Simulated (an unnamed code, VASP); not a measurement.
## EuO: VASP and the unnamed code over several settings

```
Eu O
1.0
     0.00000    2.57195    2.57195
     2.57195    0.00000    2.57195
     2.57195    2.57195    0.00000
Eu O
1 1
Direct
  0.00000 0.00000 0.00000
  0.50000 0.50000 0.50000
```

Single points on this cell with VASP 6.6.1 and the unnamed code. Each row is one pair of runs. Alike in all rows: spin: collinear, ferromagnetic start; k mesh: 9 × 9 × 9.

```csv
level,smearing,"VASP's potentials, cutoff","unnamed code's potentials, cutoff","gap on the k mesh at the Fermi level (eV), VASP","gap on the k mesh at the Fermi level (eV), the unnamed code","pressure (GPa), VASP","pressure (GPa), the unnamed code","net moment per atom (μB), VASP","net moment per atom (μB), the unnamed code"
PBE,"fermi-dirac, width 0.05 eV","VASP PAW PBE potentials, release 64 (Eu, O), 520 eV","unnamed-code PAW, 420 eV",none,none,-4.5,-4.1,3.49,3.49
PBE,"fermi-dirac, width 0.05 eV","VASP PAW PBE potentials, release 64 (Eu, O), 520 eV","SSSP precision PAW, 1020 eV",none,none,-4.5,-4.3,3.49,3.48
PBE,"gaussian, width 0.02 eV","VASP PAW PBE potentials, release 64 (Eu, O), 500 eV","unnamed-code PAW, 420 eV",none,none,-4.6,-4.1,3.49,3.49
PBEsol,"gaussian, width 0.1 eV","VASP PAW PBE potentials, release 64 (Eu, O), 520 eV","unnamed-code PAW, 420 eV",none,none,-9.4,-9.1,3.48,3.49
PBEsol,"fermi-dirac, width 0.05 eV","VASP PAW PBE potentials, release 64 (Eu, O), 520 eV","unnamed-code PAW, 420 eV",none,none,-9.5,-9.1,3.48,3.48
```

Pressure (GPa): the two programs differ by at most 0.43; net moment per atom (μB): the two programs differ by at most 0.005.

A gap of «none» marks a metal or a gap that the smearing closes.

Caveats: spin-orbit coupling is left out, which moves the levels of the heavy elements (some rows); a cell with one magnetic atom can't hold antiferromagnetic order, which such compounds often take (some rows); without U or exact exchange the f levels are misplaced, which can close gaps and shift moments and volumes (some rows); the PAW data sets were made with another functional, which shifts forces and pressure a little (VASP); the pressure holds a Pulay correction of +0.4 GPa for the finite cutoff (unnamed code); the pressure holds a Pulay correction of +0.5 GPa for the finite cutoff (unnamed code); the PAW data sets come from PBE, with cores solved anew for the run's functional, which leaves a small shift of forces and pressure (unnamed code).

Wall times: PBE single point in the unnamed code (3 runs), 2.6 to 4.1 s each on 1 to 2 threads; PBEsol single point in the unnamed code (2 runs), 2.1 to 6.3 s each on 1 to 2 threads. They ran on various AMD EPYC, Arm Neoverse and Intel Xeon processors. The hosts were shared, and the unnamed code was a development build.
